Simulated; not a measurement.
**FeSe2 (Pnnm) under strain**

A 6-atom cell of FeSe2 (Pnnm) from a materials database, relaxed with r2SCAN in a PAW code. It is orthorhombic, Pnnm (No. 58); a = 4.783 Å, b = 5.759 Å, c = 3.583 Å in the conventional setting, 16.45 Å³ an atom. Fe is surrounded by 6 Se at 2.36–2.38 Å; Se is surrounded by 3 Fe at 2.36–2.38 Å and 1 Se at 2.53 Å.

The axes x, y and z are those of this cell:
```yaml
crystal:
  lattice:
    - [4.78256, 0.00000, 0.00000]
    - [0.00000, 5.75935, 0.00000]
    - [0.00000, 0.00000, 3.58294]
  atoms:
    - { symbol: Fe, position: [0.00000, 0.00000, 0.00000] }
    - { symbol: Fe, position: [0.50000, 0.50000, 0.50000] }
    - { symbol: Se, position: [0.21340, 0.36973, 0.00000] }
    - { symbol: Se, position: [0.78660, 0.63027, 0.00000] }
    - { symbol: Se, position: [0.71340, 0.13027, 0.50000] }
    - { symbol: Se, position: [0.28660, 0.86973, 0.50000] }
```

Unstrained: With PBE the valence top lies at Γ–X (0.74 of the way from Γ) and the conduction bottom at T, 0.341 eV higher; the smallest vertical gap, at k = (0, -1/2, 3/8), is 0.859 eV. r2SCAN gives an indirect gap of 0.791 eV, from Γ–X (0.74 of the way from Γ) to T; the least direct gap is 1.372 eV at k = (1/3, 1/4, 1/4). HSE06 gives an indirect gap of 1.694 eV, from Γ–X (0.74 of the way from Γ) to Y; the least direct gap is 2.205 eV at Γ–X (0.74 of the way from Γ). Meshes: PBE 6×4×8, r2SCAN 6×4×8, HSE06 4×4×4. Strains are changes of length per length, and xy shears are angles. After each strain the atoms were relaxed again with r2SCAN in this cell and within any symmetry left, so distortions that break it or need a larger cell weren't tested; points keep the names that they have in the unstrained zone. The values are computed, spin-unpolarised, and not measurements.

Changes of the least gap in eV (an overlap counts as a negative gap):
```json
{"strain": "uniaxial +0.95 % along y", "volume change (%)": "+0.9", "space group": "Pnnm", "PBE": "-0.007", "r2SCAN": "-0.004", "HSE06": "+0.004", "energy rise, r2SCAN (meV/atom)": "1.4"}
{"strain": "biaxial +4.32 % in x and y, z held", "volume change (%)": "+8.8", "space group": "Pnnm", "PBE": "-0.198", "r2SCAN": "-0.205", "HSE06": "-0.213", "energy rise, r2SCAN (meV/atom)": "53.6"}
{"strain": "xy shear, engineering strain (angle) -2.94 %", "volume change (%)": "0.0", "space group": "P2/m", "PBE": "-0.016", "r2SCAN": "-0.007", "HSE06": "-0.087", "energy rise, r2SCAN (meV/atom)": "5.2"}
```

Uniaxial +0.95 % along y, other directions held. HSE06: the gap goes from 1.694 to 1.698 eV (+0.004 eV); the edges go from Γ–X (0.74) → Y to Γ–X (0.75) → Γ–Y (0.50). Stress change with r2SCAN, compression positive: xx -0.37, yy -2.83, zz -0.35 GPa.

Biaxial +4.32 % in x and y, z held. HSE06: the gap goes from 1.694 to 1.481 eV (-0.213 eV); the edges go from Γ–X (0.74) → Y to Γ–X (0.76) → Y. Stress change with r2SCAN, compression positive: xx -10.20, yy -11.50, zz -4.02 GPa.

Xy shear, engineering strain (angle) -2.94 %. HSE06: the gap goes from 1.694 to 1.607 eV (-0.087 eV); the edges go from Γ–X (0.74) → Y to (0.370, 0.016, 0) → Y. Stress change with r2SCAN, compression positive: xx +0.15, yy +0.21, zz +0.10, xy +3.42 GPa.

Spin-orbit coupling is left out.

Where an edge lies off the special points, it is a point of the mesh or the k point where a search put PBE's edge or least direct gap, reused for the other functionals, whose own edges may lie a little apart.

Coordinates of k points refer to the reciprocal vectors of the primitive cell of the runs.

The meshes of the hybrids are coarse, so their gaps aren't converged to the digits shown.

Wall times with 6 atoms in the input: PBE single point (4 runs), 4.7 to 6.1 s each; r2SCAN single point (4 runs), 13 to 16 s each; HSE06 single point (4 runs), 2 to 2.2 min each. They ran on 4 threads of Arm Neoverse V2. Launch command: `dft run input.yaml --threads 4 --pin off --max-ram 4608MiB --backend cpu --events-out ev --progress --plain --runs-dir out`. Each time covers all that its run computed. The hosts were shared, and the program was a development build.
